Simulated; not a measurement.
Input and command of a calculation (plane waves; scalar-relativistic PAW potentials unless the input names others):

```yaml
crystal:
  lattice:
    - [0.0, 3.7394919679, 3.7394919679]
    - [3.7394919679, 0.0, 3.7394919679]
    - [3.7394919679, 3.7394919679, 0.0]
  atoms:
    - { symbol: Sc, position: [0.5, 0.5, 0.5] }
    - { symbol: Sc, position: [0.75, 0.75, 0.75] }
    - { symbol: Al, position: [0.125, 0.125, 0.125] }
    - { symbol: Al, position: [0.625, 0.125, 0.125] }
    - { symbol: Al, position: [0.125, 0.625, 0.125] }
    - { symbol: Al, position: [0.125, 0.125, 0.625] }
basis:
  ecutwfc: 500
  ecutrho_ratio: 1
kpoints:
  mp_grid: { grid: [8, 8, 8] }
hamiltonian:
  xc: r2scan
scf:
  occupations: { method: gaussian, width: 0.1 }
  max_iter: 100
output:
  forces: true
  eigenvalues: true
  stress: true
```

```bash
dft run input.yaml --threads 1 --pin off --max-ram 2560MiB --backend cpu --events-out ev --progress --plain --runs-dir out
```

Abridged log:
```
Basis set: ecut = 500 eV, 2685 PW (Γ), exchange–correlation on 120×120×120 points (64 copies of the dense FFT grid, shifted against one another)
Bands: 23, of which v1, the nominal top of the filled ones, is band 17 counted from 1 (16 counted from 0)
Symmetry: 48 space group operations
k-points: 29 of 512
SCF iter   1: F=—  HF=-6446.146585 eV  |F-HF|=—  |Δ(HF+E_count)|=         —  Δρ=9.57e-3  dr2=1.69e-1  dr2_τ=8.08e-2  ethr=1.77e-3  ⟨swp⟩=6.3  Hψ=3338  notcnv=0
SCF iter   2: F=—  HF=-6446.206389 eV  |F-HF|=—  |Δ(HF+E_count)|=   5.98e-2  Δρ=3.12e-3  dr2=1.49e-2  dr2_τ=1.80e-3  ethr=4.97e-4  ⟨swp⟩=2.9  Hψ=1488  notcnv=0  defer=31
SCF iter   3: F=—  HF=-6446.206893 eV  |F-HF|=—  |Δ(HF+E_count)|=   5.04e-4  Δρ=1.34e-3  dr2=1.68e-3  dr2_τ=2.27e-5  ethr=4.39e-5  ⟨swp⟩=2.1  Hψ=745  notcnv=0  defer=31
SCF iter   4: F=—  HF=-6446.207453 eV  |F-HF|=—  |Δ(HF+E_count)|=   5.59e-4  Δρ=2.21e-4  dr2=3.84e-5  dr2_τ=7.69e-7  ethr=4.94e-6  ⟨swp⟩=2.9  Hψ=1145  notcnv=0  defer=31
SCF iter   5: F=—  HF=-6446.207484 eV  |F-HF|=—  |Δ(HF+E_count)|=   3.11e-5  Δρ=4.45e-5  dr2=1.43e-6  dr2_τ=2.78e-7  ethr=1.13e-7  ⟨swp⟩=2.0  Hψ=1096  notcnv=0  defer=31
SCF iter   6: F=-6446.207484 eV  HF=-6446.207484 eV  |F-HF|=1.69e-9  |Δ(HF+E_count)|=   1.36e-7  Δρ=6.88e-6  dr2=4.92e-8  dr2_τ=1.66e-9  ethr=2.94e-10  ⟨swp⟩=9.1  Hψ=3328  notcnv=0
SCF 1 converged in 6 iterations: F = -6446.207484 eV  dr2 = 4.92e-8
SCF converged after 6 iterations
Free energy (F): -6446.207484 eV
Harris-Foulkes:  -6446.207484 eV  (|F-HF|=1.69e-9)
Internal energy: -6446.185344 eV  (E = F + TS)
E sigma→0 (E₀):  -6446.196414 eV
Entropy (-TS):   -0.022140 eV (-3.690 meV/atom)
Fermi energy:    9.432267 eV
--- Forces (eV/Å), atoms counted from 1 ---
  atom   1  Sc     0.00000000     0.00000000     0.00000000
  atom   2  Sc     0.00000000     0.00000000     0.00000000
  atom   3  Al     0.00000000     0.00000000     0.00000000
  atom   4  Al     0.00000000     0.00000000     0.00000000
  atom   5  Al     0.00000000     0.00000000     0.00000000
  atom   6  Al     0.00000000     0.00000000     0.00000000
--- Stress (GPa, compression-positive) ---
        5.006604       0.000000       0.000000
        0.000000       5.006604       0.000000
        0.000000       0.000000       5.006604
  P = ⅓ Tr σ = 5.0066 GPa (50.066 kbar)
```

Problem. What is wrong with this input?

Solution. The fault is a density cutoff too low for products of the waves, which reach up to 4 times the waves' cutoff (basis.ecutrho_ratio: not typed → 1, the first being the value of the sound run). Setting it back cures it. The log, from which this was withheld above, says: «Warning: basis.ecutrho_ratio = 1 (ecutrho = 500 eV) is below the records' recommended 2000 eV» «settings of this run that can trade accuracy for cost: basis.ecutrho_ratio < 4. Do not mix this run's numbers with those of runs without the same settings; the input reference describes each key» The run converged all the same, with an energy at zero smearing 31.37 meV/atom below the reference's, pressure 5.01 GPa, largest force 0.000 eV/Å, no gap on the mesh, so convergence alone doesn't show that an input is right. A reference run from the same start on usual settings converged with pressure 3.10 GPa, largest force 0.000 eV/Å, no gap on the mesh.

Time: 12 s on 1 thread of Intel(R) Xeon(R) Platinum 8175M CPU @ 2.50GHz (Skylake/Cascade Lake), with other jobs on the host, peak memory 0.52 GiB.